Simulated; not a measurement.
Here is a calculation.

The input run.py:

```python
import json

import ase.io
import numpy as np
import spglib

import dft as az

atoms = ase.io.read("SnP.cif")
cell, frac, numbers = spglib.find_primitive((atoms.cell[:], atoms.get_scaled_positions(), atoms.numbers), symprec=1e-5)
atoms = ase.Atoms(numbers, cell=cell, scaled_positions=frac, pbc=True)

calculation = (
    az.Crystal.from_ase(atoms)
    .calculation()
    .basis(cutoff=400.0)
    .kpoints(10, 10, 10)
    .functional("r2scan", dispersion="d3bjatm")
    .pseudopotentials(kind="paw", core="small")
    .scf(extra_bands=6)
    .occupations(method="tetrahedron")
    .density_of_states(energy_step=0.05, projected=True, nscf_kmesh=(15, 15, 15))
    .forces()
    .stress()
)
outcome = calculation.run(threads=2, events_out="events.jsonl")

report = outcome.report
for line in open("events.jsonl"):
    event = json.loads(line)
    if event["event"] == "scf_iter":
        d = event["data"]
        print(f"SCF {d['iter']:3d}  HF = {d['harris_foulkes_ev']:.6f} eV  dr2 = {d['dr2_ev']:.2e} eV")
    elif event["event"] in ("relax_step", "md_step"):
        d = event["data"]
        print(f"{event['event']} {d['step']:3d}  E = {d['lagrangian_ev']:.6f} eV")
np.set_printoptions(precision=5, suppress=True, linewidth=110)
print("converged:", report["converged"], "after", report["n_iterations"], "iterations")
print(f"free energy {report['free_energy_ev']:.6f} eV, Fermi level {report['fermi_energy_ev']:.4f} eV")
for key in ("band_edges_ev", "magnetization_mub", "site_moments_mub", "site_moments_nc_mub", "forces_ev_ang",
                "stress_gpa"):
    if report.get(key) is not None:
        print(key, np.array(report[key]), sep="\n")
```

SnP.cif

```cif
data_SnP
_cell_length_a 3.84068456
_cell_length_b 3.84068456
_cell_length_c 6.07008222
_cell_angle_alpha 90.00000000
_cell_angle_beta 90.00000000
_cell_angle_gamma 90.00000000
_space_group_name_H-M_alt 'I4mm'
_space_group_name_Hall 'I 4 -2'
_space_group_IT_number 107
loop_
_space_group_symop_operation_xyz
'x,y,z'
'-y,x,z'
'-x,-y,z'
'y,-x,z'
'-x,y,z'
'y,x,z'
'x,-y,z'
'-y,-x,z'
'x+1/2,y+1/2,z+1/2'
'-y+1/2,x+1/2,z+1/2'
'-x+1/2,-y+1/2,z+1/2'
'y+1/2,-x+1/2,z+1/2'
'-x+1/2,y+1/2,z+1/2'
'y+1/2,x+1/2,z+1/2'
'x+1/2,-y+1/2,z+1/2'
'-y+1/2,-x+1/2,z+1/2'
loop_
_atom_site_label
_atom_site_type_symbol
_atom_site_symmetry_multiplicity
_atom_site_Wyckoff_symbol
_atom_site_fract_x
_atom_site_fract_y
_atom_site_fract_z
_atom_site_occupancy
Sn1 Sn 2 a 0.0000000000 0.0000000000 0.0006089000 1
P1 P 2 a 0.5000000000 0.5000000000 0.0713921000 1
```

Potentials or basis: built-in PAW small core.

Launch:

```sh
$ python run.py
```

(1) Estimate the density of states at the Fermi level.

(2) What does it give for the pressure?

## Answers

(1) 0.51 states/eV per cell.

(2) -1.2 GPa.

Caveat: the PAW data sets were made with another functional, which shifts forces and pressure a little; pairwise dispersion overbinds metals, which lowers pressure and volume; with tetrahedron occupations forces and stress needn't match the slope of the energy; the cutoff lies under the one recommended for these potentials.

Run time: the run behind this (2 atoms in its input) took 17 s of wall time on 2 threads of Arm Neoverse V1. The host was shared, so the time is rough. The program was a development build.
